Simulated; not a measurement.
## TiSi: a film clamped to a substrate

Level of theory: DFT PBE, scalar-relativistic, plane waves, PAW. Settings: plane waves to 420 eV, k-mesh 18×18×12 (Γ-centred), Gaussian smearing 0.15 eV. No spin polarisation. Energies are free energies at this smearing, counted from the undisturbed cell; pressure is positive in compression.

The starting cell (as given, not relaxed at this level; it stands at 0.1 GPa, and it needn't be the usual structure):

```
Ti Si
1.0
     1.81618   -2.11762    0.00000
     1.81618    2.11762    0.00000
     0.00000    0.00000    3.80393
Ti Si
1 1
Direct
  0.50000 0.50000 0.00000
  0.00000 0.00000 0.50000
```

The cell (2 atoms, V0 = 29.26 Å³) is strained by p along both x and y and by q along z, fractional coordinates fixed. τp = (1/V0) ∂E/∂p = (σxx + σyy)(1 + p)(1 + q) and τq = (1/V0) ∂E/∂q = σzz(1 + p)², with tension positive.

| p | q | ΔE (meV/atom) | τp (GPa) | τq (GPa) |
| --- | --- | --- | --- | --- |
| 0.000 | 0.000 | 0.00 | 0.24 | -0.43 |
| -0.015 | 0.000 | 5.50 | -8.46 | -3.69 |
| 0.015 | 0.000 | 5.69 | 7.91 | 2.67 |
| 0.000 | -0.015 | 3.25 | -3.08 | -4.36 |
| 0.000 | 0.015 | 1.98 | 3.28 | 3.27 |

Get the second derivatives of the energy density.

Central differences give A = ∂τp/∂p = 546 GPa (C11 + C22 + 2 C12), C = ∂τq/∂q = 254 GPa (C33) and the cross term B = ∂τq/∂p = 212 GPa (C13 + C23); ∂τp/∂q = 212 GPa must equal B, and any difference shows higher-order terms. The ions are clamped.

A film of this crystal grows with z along the normal on a substrate that imposes p. How does its thickness respond, and what does the misfit cost?

Count p and q from the stress-free cell. A free surface needs τq = 0, so q = −(B/C) p = -0.83 p. The energy density left is (A − B²/C) p²/2 = M p², with the biaxial modulus M = 185 GPa; a misfit of 1 % costs 1.69 meV/atom, against 2.49 meV/atom if the thickness were held.

In a metal these slopes depend on the k mesh and the smearing.

Cost: 25 runs of about 5.6 core-minutes in all, on Arm Neoverse V1 (shared hosts).

A film stretched in the plane thins, but by less than volume conservation would need, so its volume still grows. Letting the thickness respond lowers the cost of a 1 % misfit from 2.49 to 1.69 meV/atom. The coupling is strong probably because Ti and Si layers alternate along z: the Ti–Si contacts between them run obliquely, so in-plane stretching lengthens them and contraction along the normal partly restores them. Mixing of Ti 3d with Si 3p states would add to their stiffness.

The stress rises faster in compression than in tension along both strain paths, as expected from short-range repulsion. The slightly higher energy for in-plane stretching doesn't contradict this, since it reflects the small residual stress of the starting cell. Holding the ions costs nothing here: both atoms sit on inversion centres that these strains preserve, so no internal relaxation is missing from the moduli. Because x and y are inequivalent, the biaxial modulus is an in-plane average and doesn't give the separate film stresses along the two axes.
